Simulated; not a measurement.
# Sb$_{2}$Au: do energies and stresses tell the same story?

All numbers below come from DFT r2SCAN, scalar-relativistic, plane waves, PAW.

Cutoff 500 eV; k points 10×10×10 on the computed 3-atom cell (Γ-centred); Gaussian smearing, width 0.10 eV; no spin polarisation.

Relaxed cell: Fm-3m, a = 6.837 Å, b = 6.837 Å, c = 6.837 Å, α = 90.00°, β = 90.00°, γ = 90.00°, 3 atoms in the primitive cell. Whether it is the stable form of this composition wasn't checked.

Energies at zero smearing and pressures from the stress tensor, at volumes with shape and atoms relaxed:
| V (Å³/atom) | E − E(first) (meV/atom) | P (GPa) |
| --- | --- | --- |
| 25.040 | 0.00 | 5.63 |
| 25.839 | -20.19 | 2.56 |
| 26.638 | -26.36 | 0.00 |
| 27.437 | -20.78 | -2.15 |
| 28.236 | -5.46 | -3.93 |

Problem. Check P = −dE/dV between neighbouring volumes, and get the bulk modulus from the pressures alone.

Solution. With 1 eV/Å³ = 160.2 GPa:
```tsv
middle V (Å³/atom)	−ΔE/ΔV (GPa)	mean P (GPa)
25.439	4.049	4.099
26.238	1.235	1.280
27.038	-1.117	-1.074
27.837	-3.072	-3.037
```

The two differ by 0.05 GPa at most. The mean of two end pressures misses the average over a step by about ΔV² P″/12, up to 0.05 GPa here; with that taken off 0.01 GPa remains. Around V = 26.638 Å³/atom, the two neighbours give B = −V ΔP/ΔV = 26.638 × 4.71 / 1.598 = 78.5 GPa, against B0 = 78.1 GPa from the Birch–Murnaghan fit of the energies.

Spin–orbit coupling is left out, which can shift energies with elements as heavy as these.

Wall time of the runs with 3 atoms in the input, where recorded: r2SCAN single point (4 runs), 15 to 56 s each on one thread (processor not recorded); r2SCAN cell relaxation, 32 s on one thread of Arm Neoverse V1. Each time covers all that its run computed. Some hosts were shared, so the times are rough. The program was a development build.
